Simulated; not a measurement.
## Trial inputs on KFeF3

All trials start from this input:

```yaml
crystal:
  lattice:
    - [4.16531, 0.0, 0.0]
    - [0.0, 4.16531, 0.0]
    - [0.0, 0.0, 4.16531]
  atoms:
    - { symbol: K, position: [0.0, 0.0, 0.0] }
    - { symbol: Fe, position: [0.5, 0.5, 0.5], spin: 4.0 }
    - { symbol: F, position: [0.0, 0.5, 0.5] }
    - { symbol: F, position: [0.5, 0.0, 0.5] }
    - { symbol: F, position: [0.5, 0.5, 0.0] }
basis:
  ecutwfc: 420
kpoints:
  mp_grid: { grid: [4, 4, 4] }
hamiltonian:
  xc: pbe
scf:
  occupations: { method: gaussian, width: 0.1 }
  lower_state_search: "off"
output:
  forces: true
  stress: true
  eigenvalues: true
  populations: true
magnetization:
  spin_polarized: true
```

Command:

```bash
dft run input.yaml --threads 1 --pin off --max-ram 1331MiB --backend cpu --events-out ev --progress --plain --runs-dir out
```

The run converges in 12 SCF iterations on 10 irreducible k-points: pressure -0.22 GPa, no gap, cell moment 4.00 μB.

Settings here are deliberately varied, not converged. Each trial's input is given as a difference from the reference's; energies are extrapolated to zero smearing where there is one, and pressure is positive in compression.

Trial 1 (volume scaled):

```diff
 crystal:
   lattice:
-    - [4.16531, 0.0, 0.0]
-    - [0.0, 4.16531, 0.0]
-    - [0.0, 0.0, 4.16531]
+    - [4.4263023648, 0.0, 0.0]
+    - [0.0, 4.4263023648, 0.0]
+    - [0.0, 0.0, 4.4263023648]
   atoms:
-    - { symbol: Fe, position: [0.5, 0.5, 0.5], spin: 4.0 }
+    - { symbol: Fe, position: [0.5, 0.5, 0.5], spin: 3.77 }
 kpoints:
-  mp_grid: { grid: [4, 4, 4] }
+  mp_grid: { kspacing: 0.68 }
+  band_path: { path: [VBM, CBM], npoints: 5 }
```

The run converges in 13 SCF iterations on 4 irreducible k-points: energy 91.7 meV per atom above the reference, pressure -8.22 GPa, no gap, cell moment 4.00 μB.

Trial 2:

```diff
 basis:
-  ecutwfc: 420
+  ecutwfc: 40
 scf:
+  max_iter: 40
 magnetization:
+  magnetic_field: 1
```

The run converges in 24 SCF iterations on 10 irreducible k-points: pressure -2308 GPa (unreliable at so low a cutoff), no gap, cell moment 0.00 μB (in the typed magnetic field). It warns that the cutoff lies under the recommended one, 420 eV for these potentials; that the count of filled bands differs between k-points; that the starting moments were lost.

Trial 3:

```diff
 crystal:
   atoms:
-    - { symbol: Fe, position: [0.5, 0.5, 0.5], spin: 4.0 }
+    - { symbol: Fe, position: [0.5, 0.5, 0.5], spin: 3.77 }
 basis:
-  ecutwfc: 420
+  ecutwfc: 320
 hamiltonian:
-  xc: pbe
+  xc: lda
 scf:
+  max_iter: 100
```

The run converges in 11 SCF iterations on 10 irreducible k-points: pressure -7.83 GPa, no gap, cell moment 4.00 μB. It warns that the cutoff lies under the recommended one, 420 eV for these potentials.

Trial 4:

```diff
 crystal:
   atoms:
-    - { symbol: Fe, position: [0.5, 0.5, 0.5], spin: 4.0 }
+    - { symbol: Fe, position: [0.5, 0.5, 0.5], spin: 3.77 }
 basis:
-  ecutwfc: 420
+  ecutwfc: "10 Ha"
 kpoints:
-  mp_grid: { grid: [4, 4, 4] }
+  mp_grid: { kspacing: 1.2 }
 scf:
+  max_iter: 80
+  convergence: { dr2_threshold: "1e-11 eV" }
```

The run converges in 18 SCF iterations on 4 irreducible k-points: energy 1.17 eV per atom above the reference, pressure -0.40 GPa, no gap, cell moment 4.00 μB. It warns that the cutoff lies under the recommended one, 420 eV for these potentials.

Wall-clock times with 5 atoms in the input: LDA single point, 6 s; PBE single point (4 runs), 3.2 to 22 s each. They ran on one thread (processor not recorded). Each time covers all that its run computed. The program was a development build.
